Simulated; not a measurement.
Least gaps of 7 solids at two levels of theory, each on its r2SCAN cell, computed with a PAW code; one solid is withheld. DDH-PBE0 takes one over PBE's ε∞ as its share of exact exchange. Hybrids mostly run on coarser meshes. The set is drawn from solids with one anion, without Pb, Bi, Tl or Hg, whose band edges agree at both levels. (Simulation; spin polarisation is off.)

```
            solid  r2SCAN (eV)  DDH-PBE0 (eV)                       edges, r2SCAN
LiNbO2 (P6_3/mmc)         1.84           2.32                                   Γ
   BaTiO3 (Pm-3m)         2.17           3.06                               R → Γ
    BaTiO3 (P4mm)         2.23           3.30                               A → Γ
     BaTiO3 (R3m)         2.87           4.03          T → (-0.052, 0.010, 0.010)
ZrSiO4 (I4_1/amd)         5.24           7.13  Γ–Z (0.11) → (0.177, 0.344, 0.240)
 Al2O3 (corundum)         7.14           9.49                                   Γ
```

**Question.** Fit a straight line y = a x + b, with x the r2SCAN gap and y the DDH-PBE0 gap.

**Answer.** n = 6, Σx = 21.490, Σy = 29.330, Σx² = 99.742, Σxy = 134.954. Then a = (nΣxy − ΣxΣy)/(nΣx² − (Σx)²) = 1.313 and b = (Σy − aΣx)/n = +0.185 eV. The standard error of a is 0.038, and the residuals are LiNbO₂ -0.28, BaTiO₃ +0.03, BaTiO₃ +0.19, BaTiO₃ +0.08, ZrSiO₄ +0.06, Al₂O₃ -0.07 eV.

**Question.** ZrO₂ (P2_1/c) has an r2SCAN gap of 4.15 eV. Predict its DDH-PBE0 gap.

**Answer.** 1.313 × 4.15 + (0.185) = 5.63 eV; the run gives 5.41 eV. The miss, -0.22 eV, is within the scatter of the fitted rows (largest residual 0.28 eV).

**Question.** Is the correction a rigid shift, or does it grow with the gap?

**Answer.** The slope, 1.313 ± 0.038, differs from one by more than twice its error, so the correction grows with the gap; a rigid shift would be +1.31 eV. The row-by-row corrections run from +0.48 to +2.35 eV.

Spin-orbit coupling is left out.

Where an edge lies off the special points, it is a point of the mesh or the k point where a search put PBE's edge or least direct gap, reused for the other functionals, whose own edges may lie a little apart.

Coordinates of k points refer to the reciprocal vectors of the primitive cell of the runs.

The meshes of the hybrids are coarse, so their gaps aren't converged to the digits shown.

Timing: 42 timed runs behind this (inputs of 5 to 12 atoms) needed 1.7 s to 5.2 min of wall time each (median 23 s), on 2 to 4 threads of various AMD EPYC, Arm Neoverse and Intel Xeon processors, plus one NVIDIA H100 GPU for 2 of the runs. Of these: PBE band structure (7 runs), 1.7 to 16 s each on 2 to 4 threads; r2SCAN single point (7 runs), 2.6 to 24 s each on 2 to 4 threads; PBE relaxation (7 runs), 3.5 to 35 s each on 2 to 4 threads; r2SCAN relaxation (7 runs), 6.3 to 85 s each on 2 to 4 threads. The times give a sense of scale, and aren't a controlled comparison. The hosts were shared, and the program was a development build.
